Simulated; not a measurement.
**How the vibrations of SiC change with volume**

Method: DFT LDA, scalar-relativistic, plane waves, PAW. Plane waves to 420 eV; Γ-centred k mesh 12×12×12; fixed occupations. No spin polarisation. Phonons by linear response, acoustic sum rule imposed.

The cell, relaxed at this level:
```
Si C
1.0
     0.00000    2.16449    2.16449
     2.16449    0.00000    2.16449
     2.16449    2.16449    0.00000
Si C
1 1
Direct
  0.00000 0.00000 0.00000
  0.75000 0.75000 0.75000
```

Cells at 0.98 and 1.02 times the equilibrium volume were relaxed in shape and atoms as far as symmetry leaves them free; γ = −d ln ν / d ln V, modes matched by rank.

**Question.** Give the optical frequencies at Γ without the LO field (cm⁻¹) at the three volumes and the mode Grüneisen parameters.

**Answer.**
```csv
0.98 V,V,1.02 V,γ,degeneracy
816,798,780,1.14,3
```

**Question.** What pressures hold the two strained cells, and what bulk modulus follows?

**Answer.** 4.82 GPa at 0.98 V and -4.37 GPa at 1.02 V, so B = −dP/d ln V ≈ 230 GPa.

**Question.** How does the gap respond?

**Answer.** It is 1.28, 1.30 and 1.32 eV at 0.98, 1 and 1.02 V: dE_g/d ln V = 0.9 eV.

**Question.** And the dielectric constants (a third of the trace)?

**Answer.** ε∞: 6.87, 6.92, 6.97; ε0: 10.2, 10.3, 10.4, in order of rising volume.

Cost: 6 runs of about 4.2 core-minutes in all, on Intel Xeon Processor @ 2.50GHz (Skylake/Cascade Lake) (shared hosts).